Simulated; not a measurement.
# Sc on a Ti site in BaTiO3

All numbers are calculated (PBEsol, collinear spin, no spin-orbit coupling; PAW set soft_2, 420 eV, k-mesh 2×2×2 shifted by half a step), not measured.

The relaxed host crystal (Kohn–Sham gap 2.14 eV):

```yaml
crystal:
  lattice:
    - [3.94992, 0.00000, 0.00000]
    - [0.00000, 2.82845, 2.83866]
    - [0.00000, -2.82845, 2.83866]
  atoms:
    - { symbol: Ba, position: [0.00000, 0.00363, 0.00363] }
    - { symbol: Ti, position: [0.50000, 0.51648, 0.51648] }
    - { symbol: O, position: [0.50000, 0.98148, 0.49032] }
    - { symbol: O, position: [0.50000, 0.49032, 0.98148] }
    - { symbol: O, position: [0.00000, 0.48799, 0.48799] }
```

Supercell of 30 atoms, rows of the matrix [[-1,-1,-1],[1,-1,-1],[0,-2,1]] times the cell vectors; Sc on a Ti site at (0.500, 0.516, 0.516) in fractions of the cell above. Atoms are relaxed at the host's cell. The cell loses 1 of its 6 Ti, so this is a heavily doped crystal.

How does the lattice relax around the defect, and where do the electrons go?

Distances from the Sc atom (Å), by shell of the perfect crystal:

```
shell  perfect crystal    relaxed, charge 0
  2 O             1.87  2.08 (2.07 to 2.09)
  2 O             1.98                 2.05
  2 O             2.15                 2.12
```

| charge | moment of the cell (μB) | moment on Sc (μB) | gap of the cell on the mesh (eV) | carriers |
| --- | --- | --- | --- | --- |
| 0 | 0.51 | 0.00 | 0.00 | in a band of the host or near its edge |

On this mesh the host's own supercell has a gap of 2.32 eV.

At charge 0 a carrier lies in a band of the host or at its edge (levels aligned by the semicore states), so it isn't shown to be bound to the defect (semilocal functionals spread carriers too far and can miss a bound one), and no level is taken from that state.

No formation energy is given, since the neutral cell holds a carrier in a band.

Caveats: semilocal functionals make gaps too small, which shifts levels too; small supercell, so energies and levels can be off by tenths of an eV; the atoms kept the symmetry of the start, so a distorted state could lie lower.

Timing: 5 of the runs behind this needed 2 to 42 s of wall time each (median 11 s), on 8 threads of Intel Xeon Platinum 8581C (Emerald Rapids). Among them: PBEsol single point (30 atoms), 2 s; PBEsol cell relaxation (5 atoms), 11 s; PBEsol phonon run, 20 s; PBEsol relaxation (30 atoms), 42 s. Launch command: `dft run input.yaml --threads 8 --pin off --max-ram 16384MiB --backend cpu --events-out ev --progress --plain --runs-dir out`. This isn't a like-for-like benchmark. The machines were shared with other jobs. The program was a development build.
